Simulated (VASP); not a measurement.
# W7S16 (a cell with a defect) in VASP: a series of runs, part 2 of 2

VASP 6.6.1.

### Step 3. Single point, PBEsol, collinear spin, ferromagnetic start

INCAR reads:

```
PREC = Accurate
ENCUT = 350
EDIFF = 1E-5
ISMEAR = 0
SIGMA = 0.03
LREAL = Auto
LASPH = True
NELM = 120
ALGO = Normal
ISIF = 2
LWAVE = False
LCHARG = False
ISPIN = 2
MAGMOM = 0 0 0 0 0 0 0 0 0 0 0 0.5 0.5 0.5 0 0 0 0 0 0.5 0.5 0.5 0
LORBIT = 11
NUPDOWN = 3
LMAXMIX = 4
GGA = PS
NBANDS = 118
NELECT = 193.0
```

KPOINTS reads:

```
regular mesh
0
Gamma
  3 3 2
```

POSCAR reads:

```
W7S16
1.0
    6.3064000000      0.0000000000      0.0000000000
   -3.1532000000      5.4615026064      0.0000000000
    0.0000000000      0.0000000000     12.3230000000
W S
7 16
Direct
    0.1666666667      0.8333333333      0.2500000000
    0.6666666667      0.3333333333      0.2500000000
    0.6666666667      0.8333333333      0.2500000000
    0.3333333333      0.1666666667      0.7500000000
    0.3333333333      0.6666666667      0.7500000000
    0.8333333333      0.1666666667      0.7500000000
    0.8333333333      0.6666666667      0.7500000000
    0.1666666667      0.3333333333      0.6225000000
    0.1666666667      0.8333333333      0.6225000000
    0.6666666667      0.3333333333      0.6225000000
    0.6666666667      0.8333333333      0.6225000000
    0.3333333333      0.1666666667      0.1225000000
    0.3333333333      0.6666666667      0.1225000000
    0.8333333333      0.1666666667      0.1225000000
    0.8333333333      0.6666666667      0.1225000000
    0.1666666667      0.3333333333      0.8775000000
    0.1666666667      0.8333333333      0.8775000000
    0.6666666667      0.3333333333      0.8775000000
    0.6666666667      0.8333333333      0.8775000000
    0.3333333333      0.1666666667      0.3775000000
    0.3333333333      0.6666666667      0.3775000000
    0.8333333333      0.1666666667      0.3775000000
    0.8333333333      0.6666666667      0.3775000000
```

Potentials or basis: VASP PAW PBE potentials, release 64 (W_sv, S).

On the command line:

```sh
$ cat potpaw_PBE.64/W_sv/POTCAR potpaw_PBE.64/S/POTCAR > POTCAR
$ mpirun -np 1 vasp_std > vasp.out
```

OUTCAR:

```text
PREC = Accurate
   ENCUT = 350
   EDIFF = 1E-5
   ISMEAR = 0
   LREAL = Auto
   LASPH = True
   NELM = 120
   ISIF = 2
   ISPIN = 2
   LORBIT = 11
   NUPDOWN = 3
   GGA = PS
   NELECT = 193.0

 ion  position               nearest neighbor table
   1  0.167  0.833  0.250-  13 2.40  21 2.40  20 2.40  12 2.40  15 2.40  23 2.40   2 3.15   2 3.15
                             3 3.15   3 3.15
   2  0.667  0.333  0.250-  14 2.40  22 2.40  15 2.40  23 2.40  12 2.40  20 2.40   1 3.15   3 3.15
                             3 3.15   1 3.15
   3  0.667  0.833  0.250-  15 2.40  23 2.40  22 2.40  14 2.40  13 2.40  21 2.40   2 3.15   2 3.15
                             1 3.15   1 3.15
   4  0.333  0.167  0.750-   8 2.40  16 2.40   9 2.40  17 2.40  10 2.40  18 2.40   5 3.15   7 3.15
                             5 3.15   7 3.15   6 3.15   6 3.15
   5  0.333  0.667  0.750-   9 2.40  17 2.40  16 2.40   8 2.40  11 2.40  19 2.40   4 3.15   6 3.15
                             4 3.15   6 3.15   7 3.15   7 3.15
   6  0.833  0.167  0.750-  10 2.40  18 2.40  11 2.40  19 2.40   8 2.40  16 2.40   5 3.15   7 3.15
                             7 3.15   5 3.15   4 3.15   4 3.15
[... 1601 lines left out ...]
 -----------------------------------------------------------------------------
  energy-cutoff  :      350.00
  volume of cell :      424.43
      direct lattice vectors                 reciprocal lattice vectors
     6.306400000  0.000000000  0.000000000     0.158569073  0.091549897  0.000000000
    -3.153200000  5.461502606  0.000000000     0.000000000  0.183099794  0.000000000
     0.000000000  0.000000000 12.323000000     0.000000000  0.000000000  0.081149071

 POSITION                                       TOTAL-FORCE (eV/Angst)
 -----------------------------------------------------------------------------------
     -1.57660      4.55125      3.08075         0.886844      0.512020     -0.000000
      3.15320      1.82050      3.08075        -0.000000     -1.024039     -0.000000
      1.57660      4.55125      3.08075        -0.886844      0.512020     -0.000000
      1.57660      0.91025      9.24225        -0.003849      0.002222     -0.000000
     -0.00000      3.64100      9.24225         0.000000     -0.004445     -0.000000
      4.72980      0.91025      9.24225         0.003849      0.002222     -0.000000
[... 15 lines left out ...]
      4.72980      0.91025      4.65193        -0.093630     -0.054057     -0.568726
      3.15320      3.64100      4.65193         0.000000      0.000000     -0.233103
 -----------------------------------------------------------------------------------
    total drift:                                0.000001     -0.000001      0.000000

  FREE ENERGIE OF THE ION-ELECTRON SYSTEM (eV)
  ---------------------------------------------------
  free  energy   TOTEN  =      -187.6929155394 eV

  energy  without entropy=     -187.6862967693  energy(sigma->0) =     -187.68960615

 total charge

# of ion       s       p       d       tot
------------------------------------------
    1        2.340   6.325   3.313  11.977
    2        2.340   6.325   3.313  11.977
    3        2.340   6.325   3.313  11.977
    4        2.325   6.335   3.373  12.033
    5        2.325   6.335   3.373  12.033
    6        2.325   6.335   3.373  12.033
[... 15 lines left out ...]
   22        1.369   2.241   0.000   3.611
   23        1.360   2.306   0.000   3.666
--------------------------------------------------
tot         38.093  80.966  23.429 142.488

 magnetization (x)

# of ion       s       p       d       tot
------------------------------------------
    1        0.002   0.009   0.152   0.164
    2        0.002   0.009   0.152   0.164
    3        0.002   0.009   0.152   0.164
    4        0.002   0.001   0.073   0.076
    5        0.002   0.001   0.073   0.076
    6        0.002   0.001   0.073   0.076
[... 15 lines left out ...]
   22        0.007   0.180   0.000   0.187
   23        0.000   0.014   0.000   0.014
--------------------------------------------------
tot          0.063   1.203   0.761   2.027
```

OSZICAR:

```text
N       E                     dE             d eps       ncg     rms          rms(c)
DAV:   1     0.173368147466E+04    0.17337E+04   -0.83210E+04  3216   0.122E+03
DAV:   2    -0.560647950684E+02   -0.17897E+04   -0.17273E+04  3304   0.377E+02
DAV:   3    -0.193427867411E+03   -0.13736E+03   -0.13364E+03  3434   0.103E+02
DAV:   4    -0.198199008956E+03   -0.47711E+01   -0.47264E+01  3416   0.191E+01
DAV:   5    -0.198354489231E+03   -0.15548E+00   -0.15499E+00  3560   0.343E+00    0.720E+01
DAV:   6    -0.190707017949E+03    0.76475E+01   -0.60348E+01  3360   0.232E+01    0.330E+01
DAV:   7    -0.190216802904E+03    0.49022E+00   -0.40987E+01  3228   0.153E+01    0.169E+01
DAV:   8    -0.187697388993E+03    0.25194E+01   -0.73999E+00  3338   0.798E+00    0.538E+00
DAV:   9    -0.187708452002E+03   -0.11063E-01   -0.10872E+00  3406   0.252E+00    0.216E+00
DAV:  10    -0.187698434071E+03    0.10018E-01   -0.97157E-02  3426   0.899E-01    0.108E+00
DAV:  11    -0.187692938945E+03    0.54951E-02   -0.42225E-02  3492   0.524E-01    0.463E-01
DAV:  12    -0.187692736606E+03    0.20234E-03   -0.46432E-03  3378   0.207E-01    0.222E-01
DAV:  13    -0.187692899667E+03   -0.16306E-03   -0.11035E-03  3304   0.101E-01    0.825E-02
DAV:  14    -0.187692894300E+03    0.53665E-05   -0.19723E-04  3288   0.401E-02    0.540E-02
DAV:  15    -0.187692909505E+03   -0.15205E-04   -0.66266E-05  3024   0.259E-02    0.287E-02
DAV:  16    -0.187692915539E+03   -0.60345E-05   -0.12006E-05  2008   0.148E-02
   1 F= -.18769292E+03 E0= -.18768961E+03  d E =-.661877E-02  mag=     3.0000
```

Run time: 8.2 min. Hardware: 1 thread of Intel Xeon 6975P-C (Granite Rapids), shared host; peak memory 0.55 GiB.

Results:

| Quantity | Value |
| --- | --- |
| Free energy | -187.6929 eV |
| Largest force | 1.024 eV/Å |
| Net moment | 3.00 μB per cell |
| Site moments | W +0.16, +0.08, +0.09; S +0.01, +0.19 μB |
| Valence electrons inside the program's atomic spheres | W 11.98, 12.03; S 3.68, 3.61, 3.67 |

Forces on the atoms (eV/Å):
```
W    0.887  0.512  0.000
W    0.000 -1.024  0.000
W   -0.887  0.512  0.000
W   -0.004  0.002  0.000
W    0.000 -0.004  0.000
W    0.004  0.002  0.000
W    0.000  0.000  0.000
S    0.000  0.000  0.179
S    0.009  0.005  0.140
S    0.000 -0.010  0.140
S   -0.009  0.005  0.140
S    0.094 -0.054  0.569
S    0.000  0.108  0.569
S   -0.094 -0.054  0.569
S    0.000  0.000  0.233
S    0.000  0.000 -0.179
S    0.009  0.005 -0.140
S    0.000 -0.010 -0.140
S   -0.009  0.005 -0.140
S    0.094 -0.054 -0.569
S    0.000  0.108 -0.569
S   -0.094 -0.054 -0.569
S    0.000  0.000 -0.233
```

Caveat: the k mesh is coarse (spacing up to 0.38 Å⁻¹), so the values aren't converged; the cell is charged against a uniform background, so pressure and absolute levels hang on convention; the PAW data sets were made with another functional, which shifts forces and pressure a little; the total moment is fixed, so each spin has its own Fermi level. Spin-orbit coupling is left out, which matters for the levels of W.

### Step 4. Single point, PBEsol, collinear spin, ferromagnetic start

Changes to INCAR since step 3:

```diff
@@ -13,5 +13,5 @@
 ISPIN = 2
-MAGMOM = 0 0 0 0 0 0 0 0 0 0 0 0.5 0.5 0.5 0 0 0 0 0 0.5 0.5 0.5 0
+MAGMOM = 0 0 0 0 0 0 0 0 0 0 0 0.17 0.17 0.17 0 0 0 0 0 0.17 0.17 0.17 0
 LORBIT = 11
-NUPDOWN = 3
+NUPDOWN = 1
 LMAXMIX = 4
```

KPOINTS is that of step 3.

POSCAR is that of step 3.

On the command line:

```sh
$ cat potpaw_PBE.64/W_sv/POTCAR potpaw_PBE.64/S/POTCAR > POTCAR
$ mpirun -np 1 vasp_std > vasp.out
```

Run time: 8 min. Hardware: 1 thread of Intel Xeon 6975P-C (Granite Rapids), shared host; peak memory 0.54 GiB.

The run converged. Its results:

```yaml
Free_energy: -188.0810 eV
Largest_force: 1.122 eV/Å
Net_moment: 1.00 μB per cell
Site_moments: W +0.13, +0.05, +0.04; S +0.01, +0.00, +0.02 μB
Valence_electrons_inside_the_program's_atomic_spheres: W 11.97, 12.04; S 3.68, 3.60, 3.66
```

Forces in eV/Å, atoms in the order of the input:
```
W    0.972  0.561  0.000
W    0.000 -1.122  0.000
W   -0.972  0.561  0.000
W   -0.018  0.010  0.000
W    0.000 -0.021  0.000
W    0.018  0.010  0.000
W    0.000  0.000  0.000
S    0.000  0.000  0.169
S   -0.006 -0.003  0.151
S    0.000  0.007  0.151
S    0.006 -0.003  0.151
S    0.217 -0.125  0.526
S    0.000  0.250  0.526
S   -0.217 -0.125  0.526
S    0.000  0.000  0.232
S    0.000  0.000 -0.169
S   -0.006 -0.003 -0.151
S    0.000  0.007 -0.151
S    0.006 -0.003 -0.151
S    0.217 -0.125 -0.526
S    0.000  0.250 -0.526
S   -0.217 -0.125 -0.526
S    0.000  0.000 -0.232
```

Caveat: the k mesh is coarse (spacing up to 0.38 Å⁻¹), so the values aren't converged; the cell is charged against a uniform background, so pressure and absolute levels hang on convention; the PAW data sets were made with another functional, which shifts forces and pressure a little; the total moment is fixed, so each spin has its own Fermi level.

### Step 5. Relaxation of the atoms, PBEsol, collinear spin, ferromagnetic start

INCAR reads:

```
PREC = Accurate ; ENCUT = 350
EDIFF = 1E-5 ; ISMEAR = 0
SIGMA = 0.03 ; LREAL = Auto
LASPH = T ; NELM = 120
ALGO = Normal ; ISIF = 2
LWAVE = F ; LCHARG = F
ISPIN = 2 ; MAGMOM = 0 0 0 0 0 0 0 0 0 0 0 0.5 0.5 0.5 0 0 0 0 0 0.5 0.5 0.5 0
LORBIT = 11 ; LMAXMIX = 4
GGA = PS ; IBRION = 2
NSW = 40 ; EDIFFG = -0.03
NELECT = 193.0
```

KPOINTS reads:

```
Automatic mesh
0
Gamma
  3 3 2
```

POSCAR is that of step 4.

On the command line:

```sh
$ cat potpaw_PBE.64/W_sv/POTCAR potpaw_PBE.64/S/POTCAR > POTCAR
$ mpirun -np 1 vasp_std > vasp.out
```

Wall time 46 min (1 thread of Intel Xeon 6975P-C (Granite Rapids), shared host); peak memory 0.6 GiB.

Results (log left out):

* Free energy: -188.2567 eV
* Energy gained by relaxing: 7.1 meV/atom
* Ionic steps: 10
* Largest force after relaxing: 0.011 eV/Å
* Band gap on the k mesh: none (metal or under the smearing width)
* Net moment: 0.65 μB per cell
* Site moments: W +0.03, +0.01, +0.00; S +0.00, +0.05 μB
* Valence electrons inside the program's atomic spheres: W 12.02, 12.05; S 3.69, 3.63, 3.66

Forces on the atoms (eV/Å):
```
W    0.004  0.002  0.000
W    0.000 -0.005  0.000
W   -0.004  0.002  0.000
W    0.004 -0.002  0.000
W    0.000  0.004  0.000
W   -0.004 -0.002  0.000
W    0.000  0.000  0.000
S    0.000  0.000 -0.006
S    0.000  0.000  0.001
S    0.000  0.000  0.001
S    0.000  0.000  0.001
S    0.005 -0.003  0.009
S    0.000  0.006  0.009
S   -0.005 -0.003  0.009
S    0.000  0.000 -0.001
S    0.000  0.000  0.006
S    0.000  0.000 -0.001
S    0.000  0.000 -0.001
S    0.000  0.000 -0.001
S    0.005 -0.003 -0.009
S    0.000  0.006 -0.009
S   -0.005 -0.003 -0.009
S    0.000  0.000  0.001
```

Step by step:
```tsv
step	energy change (eV)	largest force (eV/Å)	pressure (GPa)
1	0.0000	0.9772	-6.75
2	-0.1349	0.4186	-4.92
3	-0.1353	0.4254	-4.78
4	-0.1513	0.1290	-4.46
5	-0.1535	0.1354	-4.29
6	-0.1604	0.0681	-4.45
7	-0.1613	0.0478	-4.52
8	-0.1621	0.0441	-4.57
9	-0.1622	0.0371	-4.57
10	-0.1625	0.0110	-4.58
```

Final structure:
```
W S
1.0
     6.30640    0.00000    0.00000
    -3.15320    5.46150    0.00000
     0.00000    0.00000   12.32300
W S
7 16
Direct
  0.17909 0.83954 0.25000
  0.66046 0.32091 0.25000
  0.66046 0.83954 0.25000
  0.33329 0.16671 0.75000
  0.33329 0.66658 0.75000
  0.83342 0.16671 0.75000
  0.83333 0.66667 0.75000
  0.16667 0.33333 0.62324
  0.16654 0.83327 0.62319
  0.66673 0.33346 0.62319
  0.66673 0.83327 0.62319
  0.33619 0.16381 0.12306
  0.33619 0.67238 0.12306
  0.82762 0.16381 0.12306
  0.83333 0.66667 0.12634
  0.16667 0.33333 0.87676
  0.16654 0.83327 0.87681
  0.66673 0.33346 0.87681
  0.66673 0.83327 0.87681
  0.33619 0.16381 0.37694
  0.33619 0.67238 0.37694
  0.82762 0.16381 0.37694
  0.83333 0.66667 0.37366
```

Levels at points of the mesh, in eV from the Fermi level:
Spin up:
| k point | band 94 | band 95 | band 96 | band 97 | band 98 | band 99 | band 100 | band 101 |
| --- | --- | --- | --- | --- | --- | --- | --- | --- |
| (0.00, 0.00, 0.00) | -0.88 | -0.61 | -0.61 | 0.00 | 0.27 | 0.27 | 1.06 | 2.18 |
| (0.00, 0.00, 0.50) | -0.86 | -0.61 | -0.61 | 0.28 | 0.28 | 0.32 | 1.03 | 2.18 |
Spin down:
```
           k point  band 93  band 94  band 95  band 96  band 97  band 98  band 99  band 100
(0.00, 0.00, 0.00)    -0.96    -0.85    -0.56    -0.56     0.02     0.40     0.40      1.12
(0.00, 0.00, 0.50)    -0.95    -0.84    -0.56    -0.56     0.33     0.40     0.40      1.09
```

Caveat: the k mesh is coarse (spacing up to 0.38 Å⁻¹), so the values aren't converged; the cell is charged against a uniform background, so pressure and absolute levels hang on convention; the PAW data sets were made with another functional, which shifts forces and pressure a little. The run has no spin-orbit coupling, so splittings on W are missing.

### Step 6. Summary

```csv
task,fixed moment (μB),cell,gap on the mesh (eV),moment (μB),largest force (eV/Å)
single point,-,as given,none,0.08,0.98
single point,3,as given,-,3.00,1.02
single point,1,as given,-,1.00,1.12
relaxation of the atoms,-,atoms relaxed,none,0.65,0.01
```

Alike in all rows: level PBEsol; potentials or basis VASP PAW PBE potentials, release 64 (W_sv, S); spin collinear, ferromagnetic start; k mesh 3 × 3 × 2; cutoff (eV) 350; smearing gaussian 0.03 eV; the mesh is coarse, so values aren't converged.

Caveats: all runs use coarse meshes; the cell is charged against a uniform background, so pressure and absolute levels hang on convention; the PAW data sets were made with another functional, which shifts forces and pressure a little; the total moment is fixed, so each spin has its own Fermi level (some runs).

Absolute energies hang on the potentials; compare differences alone.
